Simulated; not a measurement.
Geometry optimisation: input, command and trajectory.

```yaml
crystal:
  lattice:
    - [5.5307439691, 0.0, 0.0]
    - [-2.7653719845, 4.7897647791, 0.0]
    - [0.0, 0.0, 4.4545991763]
  atoms:
    - { symbol: Sr, position: [0.0, 0.0, 0.0] }
    - { symbol: Pd, position: [0.3333333333, 0.6666666667, 0.0] }
    - { symbol: Pd, position: [0.6666666667, 0.3333333333, 0.0] }
    - { symbol: Pd, position: [0.5, 0.0, 0.5] }
    - { symbol: Pd, position: [0.5, 0.5, 0.5] }
    - { symbol: Pd, position: [0.0, 0.5, 0.5] }
basis:
  ecutwfc: 500
kpoints:
  mp_grid: { grid: [12, 12, 8] }
hamiltonian:
  xc: r2scan
scf:
  occupations: { method: gaussian, width: 0.1 }
output:
  forces: true
  stress: true
  eigenvalues: true
relax:
  adjacent_minimum: "off"
  f_tol: 0.01
  max_steps: 30
  cell: { stress_tol: 0.1, fix: [volume] }
```

```bash
dft run input.yaml --threads 1 --pin off --max-ram 2560MiB --backend cpu --events-out ev --progress --plain --runs-dir out
```

Computed with an electronic-structure code, DFT r2SCAN, scalar-relativistic, plane waves, PAW.

The volume is held at 1.06 times that of the relaxed cell.

Of 3 frames 3 are shown, positions in Å and forces in eV/Å; the SCF threshold varies from step to step. Steps run on the plane waves of an earlier cell, with a Pulay correction in the pressure. The basis is chosen afresh for the last frame, the zero of the energies, and at times for earlier ones too; energy and pressure step there, also at an unchanged geometry.

```xyz
6
Lattice="5.5307 0.0000 0.0000 -2.7654 4.7898 0.0000 0.0000 0.0000 4.4546" Properties=species:S:1:pos:R:3:forces:R:3 pbc="T T T" step=1 free_energy_over_end_meV_per_atom=0.15 pressure_GPa=-5.99
Sr    0.0000    0.0000    0.0000    0.0000    0.0000    0.0000
Pd    0.0000    3.1932    0.0000    0.0000    0.0000    0.0000
Pd    2.7654    1.5966    0.0000    0.0000    0.0000    0.0000
Pd    2.7654    0.0000    2.2273    0.0000    0.0000    0.0000
Pd    1.3827    2.3949    2.2273    0.0000    0.0000    0.0000
Pd   -1.3827    2.3949    2.2273    0.0000    0.0000    0.0000
6
Lattice="5.5411 0.0000 0.0000 -2.7706 4.7987 0.0000 0.0000 0.0000 4.4379" Properties=species:S:1:pos:R:3:forces:R:3 pbc="T T T" step=2 free_energy_over_end_meV_per_atom=0.00 pressure_GPa=-5.93
Sr    0.0000    0.0000    0.0000    0.0000    0.0000    0.0000
Pd    0.0000    3.1992    0.0000    0.0000    0.0000    0.0000
Pd    2.7706    1.5996    0.0000    0.0000    0.0000    0.0000
Pd    2.7706    0.0000    2.2190    0.0000    0.0000    0.0000
Pd    1.3853    2.3994    2.2190    0.0000    0.0000    0.0000
Pd   -1.3853    2.3994    2.2190    0.0000    0.0000    0.0000
6
Lattice="5.5411 0.0000 0.0000 -2.7706 4.7987 0.0000 0.0000 0.0000 4.4379" Properties=species:S:1:pos:R:3:forces:R:3 pbc="T T T" step=3 free_energy_over_end_meV_per_atom=0.00 pressure_GPa=-5.93
Sr    0.0000    0.0000    0.0000    0.0000    0.0000    0.0000
Pd    0.0000    3.1992    0.0000    0.0000    0.0000    0.0000
Pd    2.7706    1.5996    0.0000    0.0000    0.0000    0.0000
Pd    2.7706    0.0000    2.2190    0.0000    0.0000    0.0000
Pd    1.3853    2.3994    2.2190    0.0000    0.0000    0.0000
Pd   -1.3853    2.3994    2.2190    0.0000    0.0000    0.0000
```

The run took 2.9 min on 1 thread of Intel(R) Xeon(R) Platinum 8488C (Sapphire Rapids), on a shared host, peak memory 1.1 GiB.